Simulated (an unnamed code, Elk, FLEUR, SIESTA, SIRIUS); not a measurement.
# Si: 6 runs at one level of theory

```
Si
1.0
     3.83132    0.00000    0.00000
    -1.91566    3.31802    0.00000
     0.00000    0.00000    6.33262
Si
4
Direct
  0.66667 0.33333 0.93699
  0.33333 0.66667 0.43699
  0.66667 0.33333 0.56301
  0.33333 0.66667 0.06301
```

This isn't the form of Si at room conditions, which is diamond.

Alike in all runs: task band structure; functional PBEsol; k mesh 8 × 8 × 4; occupations fermi-dirac, width 0.05 eV; no spin polarisation; no spin-orbit coupling. Pressure is positive in compression and, in plane waves, holds the error of the finite cutoff, which the unnamed code's Pulay term estimates and takes out. Gaps are the smaller of the mesh's and the band path's.

| program and potentials | plane-wave cutoff (eV) | notes | band gap (eV) | pressure (GPa) |
| --- | --- | --- | --- | --- |
| unnamed code, PAW datasets made for the crystal | 180 | - | 0.31 | -0.49 |
| Elk, all-electron APW+lo | - | - | 0.31 | - |
| FLEUR, all-electron, FLAPW | - | - | 0.31 | - |
| SIESTA, files PseudoDojo sr-pbesol-0.4.1-standard, DZP (energy shift 0.003 Ry) | - | atomic basis | 0.33 | 0.84 |
| unnamed code, all-electron LAPW, scalar-relativistic | - | - | 0.31 | -0.47 |
| SIRIUS, all-electron FP-LAPW, apw+lo standard | - | - | 0.31 | - |

The band gap spans 0.31 (unnamed code, PAW datasets made for the crystal) to 0.33 eV (SIESTA, files PseudoDojo sr-pbesol-0.4.1-standard, DZP (energy shift 0.003 Ry)), with all-electron results at 0.31. The pressure spans -0.49 (unnamed code, PAW datasets made for the crystal) to 0.84 GPa (SIESTA, files PseudoDojo sr-pbesol-0.4.1-standard, DZP (energy shift 0.003 Ry)), with all-electron results at -0.47. Rows in atomic bases carry the error of their basis and grid, which can be large.

The functional is the same throughout but for its coding, so the spread measures potentials, basis and numerics; runs on potential files found faulty are left out.

Wall-clock times with 4 atoms in the input: PBEsol band structure in the unnamed code (2 runs), 9.5 to 12 s each on 2 threads. Each time covers all that its run computed. The hosts were shared, so the times are rough. The unnamed code was a development build.
